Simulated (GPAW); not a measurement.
# GeS (Pnma) in GPAW: notebook, part 2 of 2

GPAW 26.7.0. Earlier steps stand in the parts before.

## Step 5: Band structure, GLLB-SC

File run.py:

```python
from ase.dft.bandgap import bandgap
from ase.io import read, write
from gpaw import GPAW, PW

atoms = read('POSCAR')

calc = GPAW(mode=PW(600),
            xc='GLLBSC',
            kpts={'size': (2, 5, 4), 'gamma': True},
            occupations={'name': 'fermi-dirac', 'width': 0.05},
            nbands=37,
            convergence={'density': 1e-05, 'energy': 1e-05},
            maxiter=150,
            txt='gpaw.txt')
atoms.calc = calc
energy = atoms.get_potential_energy()
calc.write('gs.gpw')
write('result.traj', atoms)
print('Fermi level:', round(calc.get_fermi_level(), 4), 'eV')
print(f'Gap: {bandgap(calc)[0]:.4f} eV, direct: {bandgap(calc, direct=True)[0]:.4f} eV')

path = atoms.cell.bandpath('GXSYGZURTZ,YT,UX,SR', npoints=80, eps=1e-4)
bs_calc = calc.fixed_density(kpts=path, symmetry='off', nbands=64,
                             convergence={'bands': 'CBM+6.0', 'eigenstates': 1e-6}, txt='bands.txt')
bs = bs_calc.band_structure()
bs.write('bs.json')
print(f'Gap on the path: {bandgap(bs_calc)[0]:.4f} eV')

homo, lumo = bs_calc.get_homo_lumo()
response = calc.hamiltonian.xc.response
dxc_pot = response.calculate_discontinuity_potential(homo, lumo)
ks_gap, dxc = bs_calc.hamiltonian.xc.response.calculate_discontinuity(dxc_pot)
print(f'Kohn-Sham gap {ks_gap:.4f} eV, discontinuity {dxc:.4f} eV, gap {ks_gap + dxc:.4f} eV')
```

File POSCAR:

```
GeS
1.0
   10.4810000000      0.0000000000      0.0000000000
    0.0000000000      3.6460000000      0.0000000000
    0.0000000000      0.0000000000      4.2990000000
Ge S
4 4
Direct
    0.8779000000      0.7500000000      0.8723000000
    0.6221000000      0.2500000000      0.3723000000
    0.3779000000      0.7500000000      0.6277000000
    0.1221000000      0.2500000000      0.1277000000
    0.1505000000      0.7500000000      0.4977000000
    0.3495000000      0.2500000000      0.9977000000
    0.6505000000      0.7500000000      0.0023000000
    0.8495000000      0.2500000000      0.5023000000
```

Potentials or basis: the program's PAW data sets (release 1.2.1) made for this functional, pw.

The run is started by

```console
$ OMP_NUM_THREADS=1 python run.py
```

gpaw.txt:

```text
___ ___ ___ _ _ _
 |   |   |_  | | | |
 | | | | | . | | | |
 |__ |  _|___|_____|  26.7.0
 |___|_|

Input parameters:
  convergence: {density: 1e-05,
                energy: 1e-05}
  kpts: {gamma: True,
         size: (2, 5, 4)}
  maxiter: 150
  mode: {ecut: 600.0,
         name: pw}
  nbands: 37
  occupations: {name: fermi-dirac,
                width: 0.05}
  xc: GLLBSC

System changes: positions, numbers, cell, pbc, initial_charges, initial_magmoms

Initialize ...

species:
  Ge:
    name:    Germanium
    Z:       32.0
    valence: 4
    core:    28
    charge:  0.0  # [|e|]
    compensation charges:
      type: gauss
      rc: 0.32  # [Å]
      lmax: 2
    cutoffs:
      filter: 1.77  # [Å]
      core: 3.42  # [Å]
    projectors
    | kind |    occ | energy [eV] | rcut [Å] |
    |------|--------|-------------|----------|
    |   4s |  2.000 |     -13.001 |    1.005 |
    |   4p |  2.000 |      -5.408 |    1.005 |
    |    s |        |      14.211 |    1.005 |
    |    p |        |      21.803 |    1.005 |
    |    d |        |       0.000 |    1.005 |

    Using partial waves for Ge as LCAO basis

[... 144 lines left out ...]
  Angles:   90.000000  90.000000  90.000000

Effective grid spacing dv^(1/3) = 0.1734

iter:   1   -41.988994
iter:   2   -41.697892   -1.15  -0.92
iter:   3   -39.665947   -1.81  -0.91
iter:   4   -38.757436   -2.02  -1.27
iter:   5   -38.779966   -3.05  -1.38
iter:   6   -38.515497   -3.42  -1.62
iter:   7   -38.540600   -4.41  -2.14
iter:   8   -38.569442   -4.60  -2.07
iter:   9   -38.603966   -4.51  -2.26
iter:  10   -38.608840   -5.26  -2.69
iter:  11   -38.612280   -5.66  -2.89
iter:  12   -38.620728   -5.76  -3.12
iter:  13   -38.620281   -6.74  -4.27
iter:  14   -38.619971   -7.57c -4.21
iter:  15   -38.619977c  -8.17c -4.56
iter:  16   -38.620150c  -8.86c -4.91
iter:  17   -38.620372c  -9.76c -5.19c

Converged after 17 iterations.

Dipole moment: (0.000000, -0.000000, 0.000000) |e|*Ang

Energy contributions relative to reference atoms: (reference = -271579.343533)

Kinetic:       +151.717472
Potential:     -145.611395
External:        +0.000000
XC:             -47.530581
Entropy (-ST):   -0.000000
Local:           +2.804131
SIC:             +0.000000
--------------------------
Free energy:    -38.620372
Extrapolated:   -38.620372

GLLBSC response reference energy: 4.96229 eV (from HOMO)

Showing only first 2 kpts
 Kpt  Band  Eigenvalues  Occupancy
  0    18      4.10714    2.00000
  0    19      4.96228    2.00000
  0    20      6.32555    0.00000
  0    21      7.74721    0.00000

  1    18      4.72962    2.00000
  1    19      4.87963    2.00000
  1    20      6.71655    0.00000
  1    21      7.14609    0.00000

Fermi level: 5.65509

Gap: 1.363 eV
Transition (v -> c):
  (s=0, k=0, n=19, [0.00, 0.00, 0.00]) -> (s=0, k=0, n=20, [0.00, 0.00, 0.00])
No difference between direct/indirect transitions
Writing to gs.gpw (mode='')
```

stdout:

```text
Fermi level: 5.6551 eV
Gap: 1.3633 eV, direct: 1.3633 eV
Gap on the path: 1.3632 eV
Kohn-Sham gap 1.3632 eV, discontinuity 0.5704 eV, gap 1.9336 eV
```

bands.txt:

```text
___ ___ ___ _ _ _
 |   |   |_  | | | |
 | | | | | . | | | |
 |__ |  _|___|_____|  26.7.0
 |___|_|

Input parameters:
  convergence: {bands: CBM+6.0,
                eigenstates: 1e-06}
  gpts: [60 21 25]
  kpts: {cell: Cell([[0.0, 0.0, 10.481], [3.646, 0.0, 0.0], [0.0, 4.299, 0.0]]),
         kpts: [[0.         0.         0.        ]
[... 220 lines left out ...]
  0    19      4.96230    2.00000
  0    20      6.32553    0.00000
  0    21      7.74720    0.00000

  1    18      4.18586    2.00000
  1    19      4.94586    2.00000
  1    20      6.36264    0.00000
  1    21      7.86914    0.00000

Fermi level: 5.65509

Gap: 1.363 eV
Transition (v -> c):
  (s=0, k=30, n=19, [0.00, 0.00, 0.00]) -> (s=0, k=0, n=20, [0.00, 0.00, 0.00])
Direct/indirect transitions are different
Direct gap: 1.363 eV
Transition at: (s=0, k=30, n=19, [0.00, 0.00, 0.00])
```

It took 3.2 min on 1 thread of INTEL XEON PLATINUM 8581C at 2.10GHz (Emerald Rapids), shared host; peak memory 0.93 GiB.

Results:

- Band gap on the k mesh with the derivative discontinuity: 1.93 eV
- Band gap of the Kohn-Sham levels: 1.36 eV
- Derivative discontinuity: 0.57 eV

Levels at the corners of the path, in eV from the valence-band top:
```
point  band 16  band 17  band 18  band 19  band 20  band 21  band 22  band 23  band 24  band 25
    Γ    -2.09    -1.67    -0.88    -0.86     0.00     1.36     2.78     3.03     3.34     3.40
    X    -2.28    -1.38    -1.38    -1.07    -1.07     1.77     1.77     1.83     1.83     2.56
    S    -3.53    -2.14    -2.14    -1.41    -1.41     3.37     3.37     3.48     3.48     5.14
    Y    -1.70    -0.91    -0.91    -0.11    -0.11     1.99     1.99     2.81     2.81     3.04
    Γ    -2.09    -1.67    -0.88    -0.86     0.00     1.36     2.78     3.03     3.34     3.40
    Z    -2.08    -1.90    -1.90    -0.38    -0.38     2.65     2.65     2.83     2.83     4.16
    U    -2.55    -1.41    -1.41    -1.41    -1.41     2.05     2.05     2.05     2.05     2.86
    R    -4.11    -1.45    -1.45    -1.45    -1.45     3.04     3.04     3.04     3.04     5.07
    T    -2.22    -0.73    -0.73    -0.14    -0.14     1.95     1.95     2.71     2.71     3.10
    Z    -2.08    -1.90    -1.90    -0.38    -0.38     2.65     2.65     2.83     2.83     4.16
    Y    -1.70    -0.91    -0.91    -0.11    -0.11     1.99     1.99     2.81     2.81     3.04
    T    -2.22    -0.73    -0.73    -0.14    -0.14     1.95     1.95     2.71     2.71     3.10
    U    -2.55    -1.41    -1.41    -1.41    -1.41     2.05     2.05     2.05     2.05     2.86
    X    -2.28    -1.38    -1.38    -1.07    -1.07     1.77     1.77     1.83     1.83     2.56
    S    -3.53    -2.14    -2.14    -1.41    -1.41     3.37     3.37     3.48     3.48     5.14
    R    -4.11    -1.45    -1.45    -1.45    -1.45     3.04     3.04     3.04     3.04     5.07
```

Caveat: the k mesh is coarse; the GLLB-SC gap is the Kohn-Sham gap of the path plus the derivative discontinuity; a model potential gives levels but no total energy; an odd mesh through Γ misses points on the zone boundary, where band edges often lie.

## Step 6: For comparison

An earlier run on the cell as given: functional PBE; potentials or basis GPAW PAW data sets (gpaw-data 1.2.1); cutoff 600 eV; basis pw; k mesh 3 × 7 × 6; occupations fermi-dirac, width 0.05 eV; no spin polarisation.

- Pressure: 2.4 GPa
- Largest force: 0.191 eV/Å
- Band gap on the k mesh: 1.11 eV, direct

## Step 7: The runs side by side

| task | level | potentials or basis | k mesh | band path | band points | mesh quality | gap on the mesh (eV) | V0 of scaled cells (Å³/atom) | B0 (GPa) |
| --- | --- | --- | --- | --- | --- | --- | --- | --- | --- |
| equation of state | vdW-DF-cx | GPAW PAW data sets (gpaw-data 1.2.1), pw | 2 × 5 × 4 | - | - | coarse | - | 20.63 | 66 |
| equation of state | LDA | PAW data sets generated in the run's folder for this functional, pw | 2 × 5 × 4 | - | - | coarse | - | 19.77 | 73 |
| equation of state | optPBE-vdW | GPAW PAW data sets (gpaw-data 1.2.1), pw | 2 × 5 × 4 | - | - | coarse | - | - | - |
| band structure | GLLB-SC | the program's PAW data sets (release 1.2.1) made for this functional, pw | 2 × 5 × 4 | GXSYGZURTZ,YT,UX,SR | 80 | coarse | 1.93 | - | - |
| single point | PBE | GPAW PAW data sets (gpaw-data 1.2.1), pw | 3 × 7 × 6 | - | - | not flagged | 1.11 | - | - |

Alike in all rows: no spin polarisation; cell as given; cutoff (eV) 600; smearing fermi-dirac 0.05 eV.

Caveats: some runs use coarse meshes; the cell was scaled at fixed shape and fractional positions, which overstates the stiffness of a crystal with free parameters, most of all of layers and chains (some runs); the PAW data sets were made with another functional, which shifts forces and pressure a little (some runs); an odd mesh through Γ misses points on the zone boundary, where band edges often lie (some runs); the minimum lies near or beyond the end of the volumes run (some runs); the GLLB-SC gap is the Kohn-Sham gap of the path plus the derivative discontinuity (some runs); a model potential gives levels but no total energy (some runs).

Total energies depend on the potentials used, so only differences within one code and one set of settings carry meaning.
